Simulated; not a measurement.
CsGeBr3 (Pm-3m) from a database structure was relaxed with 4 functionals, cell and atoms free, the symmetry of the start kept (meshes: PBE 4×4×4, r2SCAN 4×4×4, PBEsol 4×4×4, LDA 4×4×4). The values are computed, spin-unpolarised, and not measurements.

The LDA result:
```xyz
5
Lattice="5.4030 0.0000 0.0000 0.0000 5.4030 0.0000 0.0000 0.0000 5.4030" Properties=species:S:1:pos:R:3 pbc="T T T"
Cs    0.0000    0.0000    0.0000
Ge    2.7015    2.7015    2.7015
Br    2.7015    2.7015    0.0000
Br    2.7015    0.0000    2.7015
Br    0.0000    2.7015    2.7015
```

Space group Pm-3m (No. 221), cubic; conventional cell a = 5.403 Å, 31.55 Å³ an atom. Cs is surrounded by 12 Br at 3.82 Å; Ge is surrounded by 6 Br at 2.70 Å; Br is surrounded by 2 Ge at 2.70 Å and 4 Cs at 3.82 Å.

(1) Order the functionals by the relaxed volume, smallest first.
A. LDA
B. PBE
C. r2SCAN
D. PBEsol

(2) How does the cell change with r2SCAN?

(3) How does the cell change with PBEsol?

(4) Held at the r2SCAN cell, what mean stress do LDA and PBE find, and does its sign point to their own minimum?

## Answers

(1) A (31.55 Å³/atom), D (33.12 Å³/atom), C (34.32 Å³/atom), B (35.51 Å³/atom).

(2) a = 5.557 Å; the volume differs by +8.8 % from LDA's. Cs has 12 Br at 3.93 Å; Ge has 6 Br at 2.78 Å; Br has 2 Ge at 2.78 Å and 4 Cs at 3.93 Å.

(3) a = 5.491 Å; the volume differs by +5.0 % from LDA's. Cs has 12 Br at 3.88 Å; Ge has 6 Br at 2.75 Å; Br has 2 Ge at 2.75 Å and 4 Cs at 3.88 Å.

(4) Yes. LDA -2.36 GPa, and its relaxed volume is -8.1 % from r2SCAN's; PBE +0.68 GPa, and its relaxed volume is +3.5 % from r2SCAN's. Compression counts positive, so a positive stress asks for a larger cell.

Wall-clock times with 5 atoms in the input: LDA single point, 2.4 s; PBE band structure, 4.1 s; PBE relaxation, 4.2 s; LDA relaxation, 4.5 s; PBEsol relaxation, 4.8 s; r2SCAN relaxation, 9.4 s. They ran on 4 threads of Arm Neoverse V1. Launch command: `dft run input.yaml --threads 4 --pin off --max-ram 5529MiB --backend cpu --events-out ev --progress --plain --runs-dir out`. Each time covers all that its run computed. The hosts were shared with other jobs. The program was a development build.
